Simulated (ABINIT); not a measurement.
# BeS (P1) in ABINIT: single point with RPBE

Aim: the single point of BeS with RPBE.

Everything below comes from runs of ABINIT 10.8.3 (patched build). Logs are shortened: lines on timing, memory, paths and dates and some standing lists are left out, and cuts for length are marked. The log counts tension as positive stress, the text compression.

## (1) The cell of the first run

The typed cell holds 2 atoms: a = 3.386 Å, b = 3.457 Å, c = 3.473 Å, α = 58.90°, β = 60.92°, γ = 59.19°.

## (2) Single point, RPBE (cell strained at random)

Input file run.abi:

```
# Pseudopotentials
pp_dirpath "./"
pseudos "Be.upf, S.upf"

# Structure
acell 3*1.0 Angstrom
rprim
     0.0250950000     2.3649570000     2.4234920000
     2.4653810000     0.0256040000     2.4233790000
     2.5049800000     2.4054520000    -0.0148280000
ntypat 2
znucl 4 16
natom 2
typat 1 2
xred
     0.9996641100     0.0002786900     0.9966444800
     0.7503358900     0.7497213100     0.7533555200
chkprim 0
chksymtnons 0
tolsym 1.0e-6

# Plane-wave basis
ecut 49.0

# k points
kptopt 1
ngkpt 7 7 7
nshiftk 1
shiftk 0.0 0.0 0.0

# Exchange and correlation
ixc 15

# Bands and occupations
nband 9
occopt 3
tsmear 0.00183747

# SCF cycle
nstep 100
tolvrs 1.0e-10

# Output
iomode 3
prtwf 0
prtden 0
prteig 0
prtebands 0
enunit 1
```

Potentials or basis: PseudoDojo NC SR PBE v0.5 stringent.

Started as:

```
abinit run.abi > log 2>&1
```

run.abo:

```text
.Version 10.8.3 of ABINIT
 Symmetries : space group P1 (#  1); Bravais aP (primitive triclinic)
================================================================================
 Values of the parameters that define the memory need of the present run
     intxc =       0    ionmov =       0      iscf =       7    lmnmax =       6
     lnmax =       6     mgfft =      45  mpssoang =       3    mqgrid =    3001
     natom =       2  nloc_mem =       1    nspden =       1   nspinor =       1
    nsppol =       1      nsym =       1    n1xccc =    2501    ntypat =       2
    occopt =       3   xclevel =       2
       mpw =        3171          nfft =       91125          nkpt =         172
================================================================================
================================================================================

--------------------------------------------------------------------------------
------------- Echo of variables that govern the present computation ------------
--------------------------------------------------------------------------------
 -outvars: echo values of preprocessed input variables --------
            acell      1.8897261259E+00  1.8897261259E+00  1.8897261259E+00 Bohr
              amu      9.01218200E+00  3.20660000E+01
          chkprim           0
      chksymtnons           0
             ecut      4.90000000E+01 Hartree
           enunit           1
                       outvar_i_n : Printing only first  50 k-points.
              ixc          15
                       outvar_i_n : Printing only first  50 k-points.
         kptrlatt        7    0    0      0    7    0      0    0    7
          kptrlen      4.47171194E+01
            natom           2
            nband           9
            ngfft          45      45      45
             nkpt         172
            nstep         100
             nsym           1
           ntypat           2
                       prtocc : prtvol=0, do not print more k-points.
           occopt           3
           prtden           0
        prtebands           0
           prteig           0
            prtwf           0
            rprim      2.5095000000E-02  2.3649570000E+00  2.4234920000E+00
                       2.4653810000E+00  2.5604000000E-02  2.4233790000E+00
                       2.5049800000E+00  2.4054520000E+00 -1.4828000000E-02
          spgroup           1
           tolsym      1.00000000E-06
           tolvrs      1.00000000E-10
           tsmear      1.83747000E-03 Hartree
            typat      1  2
                       outvars : Printing only first  50 k-points.
           xangst      2.5223481374E+00  4.7615502279E+00  2.4085751004E+00
                       3.7543188626E+00  3.6058685221E+00  3.6241211496E+00
            xcart      4.7665471738E+00  8.9980258654E+00  4.5515472935E+00
                       7.0946344397E+00  6.8141039528E+00  6.8485964198E+00
             xred      9.9966411000E-01  2.7869000000E-04  9.9664448000E-01
                       7.5033589000E-01  7.4972131000E-01  7.5335552000E-01
            znucl        4.00000   16.00000

================================================================================

 chkinp: Checking input parameters for consistency.

================================================================================
== DATASET  1 ==================================================================

--- !DatasetInfo
iteration_state: {dtset: 1, }
dimensions: {natom: 2, nkpt: 172, mband: 9, nsppol: 1, nspinor: 1, nspden: 1, mpw: 3171, }
cutoff_energies: {ecut:  49.0, pawecutdg:  -1.0, }
electrons: {nelect:   1.00000000E+01, charge:   0.00000000E+00, occopt:   3.00000000E+00, tsmear:   1.83747000E-03, }
meta: {optdriver: 0, ionmov: 0, optcell: 0, iscf: 7, paral_kgb: 0, }
...

 Exchange-correlation functional for the present dataset will be:
  GGA: RPBE functional - ixc=15
  Hammer, L. B. Hansen, and J. K. Norskov, PRB 59, 7413 (1999)

 Real(R)+Recip(G) space primitive vectors, cartesian coordinates (Bohr,Bohr^-1):
 R(1)=  0.0474227  4.4691210  4.5797361  G(1)= -0.1081928  0.1133405  0.1088705
 R(2)=  4.6588949  0.0483845  4.5795226  G(2)=  0.1088416 -0.1126742  0.1088257
 R(3)=  4.7337262  4.5456455 -0.0280209  G(3)=  0.1052129  0.1097576 -0.1081961
 Unit cell volume ucvol=  1.9241796E+02 bohr^3
 Angles (23,13,12)=  5.89015229E+01  6.09210804E+01  5.91936806E+01 degrees

 getcut: wavevector=  0.0000  0.0000  0.0000  ngfft=  45  45  45
         ecut(hartree)=     49.000   => boxcut(ratio)=   2.12825

--- Pseudopotential description ------------------------------------------------
- pspini: atom type   1  psp file is ./Be.upf
12 -101130 1 -1 1358                          pspcod,pspxc,lmax,lloc,mmax
     nproj     2     2     0

- pspini: atom type   2  psp file is ./S.upf
12 -101130 2 -1 1148                          pspcod,pspxc,lmax,lloc,mmax
     nproj     2     2     2

   1.19591366E+02                                ecore*ucvol(ha*bohr**3)
--------------------------------------------------------------------------------

================================================================================

--- !BeginCycle
iteration_state: {dtset: 1, }
solver: {iscf: 7, nstep: 100, nline: 4, wfoptalg: 0, }
tolerances: {tolvrs: 1.00E-10, }
...

     iter   Etot(hartree)      deltaE(h)  residm     vres2
 ETOT  1  -25.235843104586    -2.524E+01 9.168E-02 4.244E+01
 ETOT  2  -25.254900922882    -1.906E-02 1.188E-02 5.699E+00
 ETOT  3  -25.255297993305    -3.971E-04 9.414E-04 1.944E-01
 ETOT  4  -25.255303529062    -5.536E-06 2.403E-04 8.998E-03
 ETOT  5  -25.255303723772    -1.947E-07 1.997E-05 7.313E-04
 ETOT  6  -25.255303737338    -1.357E-08 4.016E-06 3.193E-05
 ETOT  7  -25.255303738228    -8.900E-10 8.172E-07 6.673E-07
 ETOT  8  -25.255303738256    -2.838E-11 1.419E-07 3.299E-08
 ETOT  9  -25.255303738257    -9.379E-13 3.428E-08 1.264E-09
 ETOT 10  -25.255303738257     1.208E-13 6.344E-09 1.899E-11

 At SCF step   10       vres2   =  1.90E-11 < tolvrs=  1.00E-10 =>converged.

 Cartesian components of stress tensor (hartree/bohr^3)
  sigma(1 1)= -5.76647751E-05  sigma(3 2)= -3.12534903E-05
  sigma(2 2)= -1.91979559E-04  sigma(3 1)= -3.23737900E-05
  sigma(3 3)= -1.18459530E-04  sigma(2 1)=  8.91910068E-05

--- !ResultsGS
iteration_state: {dtset: 1, }
comment   : Summary of ground state results
lattice_vectors:
- [  0.0474227,   4.4691210,   4.5797361, ]
- [  4.6588949,   0.0483845,   4.5795226, ]
- [  4.7337262,   4.5456455,  -0.0280209, ]
lattice_lengths: [   6.39916,    6.53297,    6.56291, ]
lattice_angles: [ 58.902,  60.921,  59.194, ] # degrees, (23, 13, 12)
lattice_volume:   1.9241796E+02
convergence: {deltae:  1.208E-13, res2:  1.899E-11, residm:  6.344E-09, diffor: null, }
etotal    :  -2.52553037E+01
entropy   :   0.00000000E+00
fermie    :   1.92905485E-01
cartesian_stress_tensor: # hartree/bohr^3
- [ -5.76647751E-05,   8.91910068E-05,  -3.23737900E-05, ]
- [  8.91910068E-05,  -1.91979559E-04,  -3.12534903E-05, ]
- [ -3.23737900E-05,  -3.12534903E-05,  -1.18459530E-04, ]
pressure_GPa:   3.6100E+00
xred      :
- [  9.9966E-01,   2.7869E-04,   9.9664E-01, Be]
- [  7.5034E-01,   7.4972E-01,   7.5336E-01,  S]
cartesian_forces: # hartree/bohr
- [  2.72771962E-03,   3.18001443E-03,  -2.13328964E-03, ]
- [ -2.72771962E-03,  -3.18001443E-03,   2.13328964E-03, ]
force_length_stats: {min:   4.70147538E-03, max:   4.70147538E-03, mean:   4.70147538E-03, }
...

 Integrated electronic density in atomic spheres:
 ------------------------------------------------
 Atom  Sphere_radius  Integrated_density
    1        2.00000          3.17977598
    2        2.00000          4.04878895
================================================================================

 ----iterations are completed or convergence reached----

 Mean square residual over all n,k,spin=   89.969E-13; max=  63.439E-10
 reduced coordinates (array xred) for    2 atoms
       0.999664110000      0.000278690000      0.996644480000
       0.750335890000      0.749721310000      0.753355520000
 rms dE/dt=  1.6153E-02; max dE/dt=  2.7431E-02; dE/dt below (all hartree)
    1      -0.004570258165     -0.003091824958     -0.027423056630
    2       0.004572384743      0.003093323870      0.027431488435

 cartesian coordinates (angstrom) at end:
    1      2.52234813738174     4.76155022787699     2.40857510041619
    2      3.75431886261826     3.60586852212301     3.62412114958381

 cartesian forces (hartree/bohr) at end:
    1      0.00272771961787     0.00318001442735    -0.00213328963683
    2     -0.00272771961787    -0.00318001442735     0.00213328963683
 frms,max,avg= 2.7143981E-03 3.1800144E-03  -4.101E-07 -4.988E-07  2.588E-07 h/b

 cartesian forces (eV/Angstrom) at end:
    1      0.14026498234183     0.16352291656974    -0.10969816372593
    2     -0.14026498234183    -0.16352291656974     0.10969816372593
 frms,max,avg= 1.3957996E-01 1.6352292E-01  -2.109E-05 -2.565E-05  1.331E-05 e/A
 length scales=  1.889726125908  1.889726125908  1.889726125908 bohr
              =  1.000000000000  1.000000000000  1.000000000000 angstroms
 Fermi (or HOMO) energy (eV) =   5.24923   Average Vxc (eV)=  -9.78665
 Eigenvalues (   eV  ) for nkpt= 172  k points:
 kpt#   1, nband=  9, wtk=  0.00292, kpt=  0.0000  0.0000  0.0000 (reduced coord)
 -95.42985   -9.79328    3.73506    3.88748    4.00837    9.32173    9.58637    9.82319
  10.06577
 prteigrs : prtvol=0 or 1, do not print more k-points.

--- !EnergyTerms
iteration_state     : {dtset: 1, }
comment             : Components of total free energy in Hartree
kinetic             :  1.34840591074225E+01
hartree             :  4.00559618589163E+00
xc                  : -5.75160613766115E+00
Ewald energy        : -1.51068074598989E+01
psp_core            :  6.21518713686657E-01
local_psp           : -1.44702601996542E+01
non_local_psp       : -8.03780394804390E+00
internal            : -2.52553037382573E+01
'-kT*entropy'       : -4.24640994210756E-15
total_energy        : -2.52553037382573E+01
total_energy_eV     : -6.87231824781287E+02
band_energy         : -7.38152908805906E+00
...

 Cartesian components of stress tensor (hartree/bohr^3)
  sigma(1 1)= -5.76647751E-05  sigma(3 2)= -3.12534903E-05
  sigma(2 2)= -1.91979559E-04  sigma(3 1)= -3.23737900E-05
  sigma(3 3)= -1.18459530E-04  sigma(2 1)=  8.91910068E-05

-Cartesian components of stress tensor (GPa)         [Pressure=  3.6100E+00 GPa]
- sigma(1 1)= -1.69655626E+00  sigma(3 2)= -9.19509431E-01
- sigma(2 2)= -5.64823364E+00  sigma(3 1)= -9.52469787E-01
- sigma(3 3)= -3.48519970E+00  sigma(2 1)=  2.62409002E+00

== END DATASET(S) ==============================================================
================================================================================

 -outvars: echo values of variables after computation  --------
            acell      1.8897261259E+00  1.8897261259E+00  1.8897261259E+00 Bohr
           etotal     -2.5255303738E+01
            fcart      2.7277196179E-03  3.1800144273E-03 -2.1332896368E-03
                      -2.7277196179E-03 -3.1800144273E-03  2.1332896368E-03
            rprim      2.5095000000E-02  2.3649570000E+00  2.4234920000E+00
                       2.4653810000E+00  2.5604000000E-02  2.4233790000E+00
                       2.5049800000E+00  2.4054520000E+00 -1.4828000000E-02
           strten     -5.7664775056E-05 -1.9197955948E-04 -1.1845953000E-04
                      -3.1253490318E-05 -3.2373790031E-05  8.9191006759E-05
           xangst      2.5223481374E+00  4.7615502279E+00  2.4085751004E+00
                       3.7543188626E+00  3.6058685221E+00  3.6241211496E+00
             xred      9.9966411000E-01  2.7869000000E-04  9.9664448000E-01
                       7.5033589000E-01  7.4972131000E-01  7.5335552000E-01
 Calculation completed.
```

Run time: 2.9 min. Hardware: 1 thread of Arm Neoverse V1, shared host; peak memory 0.15 GiB.

What came out:

* Free energy: -687.2318 eV
* Pressure: 3.6 GPa
* Largest force: 0.242 eV/Å
* Band gap on the k mesh: 3.12 eV, indirect (least direct gap 5.31 eV)
* Valence electrons inside the program's atomic spheres: Be 3.18; S 4.05

Forces in eV/Å, atoms in the order of the input:
```
Be   0.140  0.164 -0.110
S   -0.140 -0.164  0.110
```

Levels at points of the mesh, in eV from the valence-band top:
```csv
k point,band 3,band 4,band 5,band 6,band 7,band 8
"(0.00, 0.00, 0.00)",-0.27,-0.12,0.00,5.31,5.58,5.81
```

Caveat: the potentials were made for another functional, which shifts forces and pressure; an odd mesh through Γ misses points on the zone boundary, where band edges often lie.
